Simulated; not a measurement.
# Sr3Ti2O7: field gradients at two levels of theory

Cell: an entry of the Crystallography Open Database (COD) whose atoms were relaxed with PBE, the cell held.

Space group I4/mmm (No. 139); a = 3.8990, c = 20.4000 Å.

| site | Wyckoff | site symmetry | x | y | z |
| --- | --- | --- | --- | --- | --- |
| Sr1 | 2b | 4/mmm | 0.0000 | 0.0000 | 0.5000 |
| Sr2 | 4e | 4mm | 0.0000 | 0.0000 | 0.3153 |
| Ti | 4e | 4mm | 0.0000 | 0.0000 | 0.0978 |
| O6 | 2a | 4/mmm | 0.0000 | 0.0000 | 0.0000 |
| O7 | 4e | 4mm | 0.0000 | 0.0000 | 0.1942 |
| O9 | 8g | 2mm. | 0.0000 | 0.5000 | 0.0963 |

One atom of each set is listed; the run and its k-mesh use a cell of 12 atoms with edges of 10.57, 10.57, 10.57 Å.

First run. Computed with an electronic-structure code: DFT, PBE, plane waves and PAW, scalar-relativistic, 420 eV cutoff, Γ-centred 11×11×11 k-points, Fermi–Dirac smearing 0.02 eV.

```json
{"site": "Sr1", "V_zz (10²¹ V/m²)": "1.35", "η": "0.00"}
{"site": "Sr2", "V_zz (10²¹ V/m²)": "-4.60", "η": "0.00"}
{"site": "Ti", "V_zz (10²¹ V/m²)": "0.048", "η": "0.00"}
{"site": "O6", "V_zz (10²¹ V/m²)": "1.55", "η": "0.00"}
{"site": "O7", "V_zz (10²¹ V/m²)": "-0.59", "η": "0.00"}
{"site": "O9", "V_zz (10²¹ V/m²)": "1.22", "η": "0.51"}
```

Second run. The same atoms and settings, except that the functional is r2SCAN and the cutoff is 500 eV.

(1) What does the second run give?

Results:

(1) 

| site | V_zz | η | change of V_zz |
| --- | --- | --- | --- |
| Sr1 | 1.37 | 0.00 | +0.02 |
| Sr2 | -4.77 | 0.00 | -0.17 |
| Ti | 0.065 | 0.00 | +0.02 |
| O6 | 1.85 | 0.00 | +0.30 |
| O7 | -0.43 | 0.00 | +0.16 |
| O9 | 1.52 | 0.39 | +0.30 |

The largest change of V_zz is on O9, from 1.22 to 1.52. In per cent, |V_zz| changes by +1 to +4 on Sr, -27 to +25 on O (all sites that start above 0.5).

Without spin–orbit coupling (the program notes it for Sr) the gradients can shift by some per cent, and by up to a factor of two, as the program warns.

Of two timed runs behind this (inputs of 12 atoms), the shorter took 81 s of wall time and the longer 2.1 min, on 4 threads of Arm Neoverse V1. Launch command: `dft run input.yaml --threads 4 --pin off --max-ram 8192MiB --backend cpu --events-out ev --progress --plain --runs-dir out`. The hosts were shared, and the program was a development build.
